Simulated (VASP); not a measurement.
Cu2O (Cuprite), 6 atoms in the cell. It takes space group Pn-3m (No. 224, cubic). The conventional cell has a = 4.260 Å, b = 4.260 Å, c = 4.260 Å, α = 90.00°, β = 90.00°, γ = 90.00°. Cu (site symmetry -3m) has 2 O at 1.84 Å as nearest neighbours. O (site symmetry -43m) is surrounded by 4 Cu at 1.84 Å. 

| Item | Value |
| --- | --- |
| Program | VASP 6.6.1 |
| Task | relaxation of cell and atoms |
| Functional | vdW-DF-cx |
| Potentials or basis | VASP PAW PBE potentials, release 64 (Cu, O) |
| Cutoff | 600 eV |
| k mesh | 6 × 6 × 6 |
| Occupations | fermi-dirac, width 0.05 eV |
| Spin | no spin polarisation |
| Further INCAR settings | ALGO = Fast; EDIFF = 1e-06; IBRION = 2; EDIFFG = -0.01; NSW = 60; ISIF = 3 |

Potentials or basis: VASP PAW PBE potentials, release 64 (Cu, O).

The run is started by

```console
$ cat potpaw_PBE.64/Cu/POTCAR potpaw_PBE.64/O/POTCAR > POTCAR
$ mpirun -np 1 vasp_std > vasp.out
```

Hardware: 1 thread of Intel(R) Xeon(R) Platinum 8375C CPU @ 2.90GHz (Ice Lake), with other jobs on the host.

Q: Estimate the wall time of this run.

A: Run time: 6.6 min on 1 thread of Intel(R) Xeon(R) Platinum 8375C CPU @ 2.90GHz (Ice Lake), on a shared host, peak memory 0.5 GiB. Counts: scf iterations 39, k points 20, ion steps 3.
